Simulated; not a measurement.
**Response of ScAs to small distortions**

```yaml
crystal:
  lattice:
    - [0.00000, 2.74350, 2.74350]
    - [2.74350, 0.00000, 2.74350]
    - [2.74350, 2.74350, 0.00000]
  atoms:
    - { symbol: Sc, position: [0.00000, 0.00000, 0.00000] }
    - { symbol: As, position: [0.50000, 0.50000, 0.50000] }
```

Atoms are numbered in the order listed.

The geometry is COD entry 9008711, unchecked; take it as a test cell. It differs from other determinations.

Computed with DFT, LDA, all-electron LAPW, scalar-relativistic.

Sampling and basis: a Γ-centred 10×10×10 k mesh, Fermi–Dirac smearing of 0.03 eV, basis error target 0.5 meV/atom, no spin polarisation.

The unchanged cell is at -6.31 GPa.

In a metal, stresses and small energies carry noise from the k mesh.

x, y and z are the Cartesian axes of the cell as listed; fractional coordinates follow a strain, and an engineering shear is twice the off-diagonal strain component.

Question: With this change (equal xy, yz and zx engineering shear strains of -2 %), what becomes of the energy and stress?

Answer: Energy change +3 meV/atom; stress change (xx, yy, zz, yz, xz, xy) 0.02, 0.02, 0.02, 0.80, 0.80, 0.80 GPa, compression positive.

With equal xy, yz and zx engineering shear strains of -1 %: energy change under 1 meV/atom; stress change (xx, yy, zz, yz, xz, xy) 0.00, 0.00, 0.00, 0.38, 0.38, 0.38 GPa, compression positive.

Question: With this change (equal xy, yz and zx engineering shear strains of +1 %), what becomes of the energy and stress?

Answer: Energy change under 1 meV/atom; stress change (xx, yy, zz, yz, xz, xy) 0.00, 0.00, 0.00, -0.38, -0.38, -0.38 GPa, compression positive.

With equal xy, yz and zx engineering shear strains of +2 %: energy change +3 meV/atom; stress change (xx, yy, zz, yz, xz, xy) 0.00, 0.00, 0.00, -0.80, -0.80, -0.80 GPa, compression positive.

Run times: 5 timed runs behind this (inputs of 2 atoms) needed 23 to 27 s of wall time each (median 27 s), on one thread of Arm Neoverse V2. Launch command: `dft run input.yaml --threads 1 --pin off --max-ram 3072MiB --backend cpu --events-out ev --progress --plain --runs-dir out`. The hosts were shared with other jobs. The program was a development build.
